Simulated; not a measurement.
## TiP: constraining the magnetisation

System: TiP, the coordinates of a database entry, unrelaxed (space group P6_3/mmc); the cell holds 8 atoms. Forces or pressure are large there, so the entry is far from the computed equilibrium and may be faulty or of a sample under other conditions, or the chosen U doesn't suit it. Source: COD entry 9008969; the sample's temperature and pressure aren't taken into account, and it need not be the stable phase.

```yaml
crystal:
  lattice:
    - [3.51300, 0.00000, 0.00000]
    - [-1.75650, 3.04235, 0.00000]
    - [0.00000, 0.00000, 11.75000]
  atoms:
    - { symbol: Ti, position: [0.33333, 0.66667, 0.12500] }
    - { symbol: Ti, position: [0.66667, 0.33333, 0.62500] }
    - { symbol: Ti, position: [0.33333, 0.66667, 0.37500] }
    - { symbol: Ti, position: [0.66667, 0.33333, 0.87500] }
    - { symbol: P, position: [0.00000, 0.00000, 0.00000] }
    - { symbol: P, position: [0.00000, 0.00000, 0.50000] }
    - { symbol: P, position: [0.66667, 0.33333, 0.25000] }
    - { symbol: P, position: [0.33333, 0.66667, 0.75000] }
```

Site labels below count the atoms in this order, from 1.

Level of theory: DFT, PBE+U, PAW, plane waves, scalar-relativistic (development build ahead of 0.2.0).

| Item | Value |
| --- | --- |
| Hubbard term (Dudarev form) | U − J = 3 eV on Ti d, on Löwdin-orthonormalised all-electron atomic orbitals |
| Plane-wave cutoff | 420 eV |
| k-point mesh | 7×7×2 (Γ-centred) |
| Occupations | Fermi–Dirac smearing, 0.05 eV |
| Valence electrons | 68 |

The total moment includes the space between the atomic spheres.

A static U favours moments and orbital order; the result depends on U and need not be the measured state.

For a metal this mesh leaves errors of several meV/atom.

Each run fixes N↑ − N↓ and starts with that moment spread in parallel over the Ti atoms; no search for lower states follows. F is the free energy per cell, and F(lowest) that of the lowest run, the runs with a free moment included. A row is the solution that its start led to, not a proven minimum at that M. The run at M = 0 starts without moments and gives the spin-unpolarised solution; a state with cancelling moments wasn't tried, and may lie lower.

The run at M = 1.20 μB took 9.5 s on 2 threads of Arm Neoverse V2, on a shared host, peak memory 0.54 GiB.

```tsv
fixed M (μB/cell)	F − F(lowest) (meV/cell)	moments of Ti1 Ti2 Ti3 Ti4 (μB)
0.00	0	0.00 0.00 0.00 0.00
0.30	0	0.06 0.06 0.06 0.06
0.60	4	0.13 0.13 0.13 0.13
0.90	?	?
1.20	28	0.25 0.25 0.25 0.25
1.50	?	?
1.80	84	0.37 0.37 0.37 0.37
2.10	113	0.43 0.43 0.43 0.43
2.40	139	0.49 0.49 0.49 0.49
```

Question: Fill in the row for M = 0.90 μB.

Answer: 13 meV; moments Ti1 0.19, Ti2 0.19, Ti3 0.19, Ti4 0.19 μB.

Question: Fill in the row for M = 1.50 μB.

Answer: 53 meV; moments Ti1 0.31, Ti2 0.31, Ti3 0.31, Ti4 0.31 μB.

With the constraint released: “parallel moments scaled by 0.1, free total moment [Ti1 0.10, Ti2 0.10, Ti3 0.10, Ti4 0.10 μB]” ends at 0.00 μB, 0 meV; “parallel moments, free total moment [Ti1 1.00, Ti2 1.00, Ti3 1.00, Ti4 1.00 μB]” ends at 0.00 μB, 0 meV.
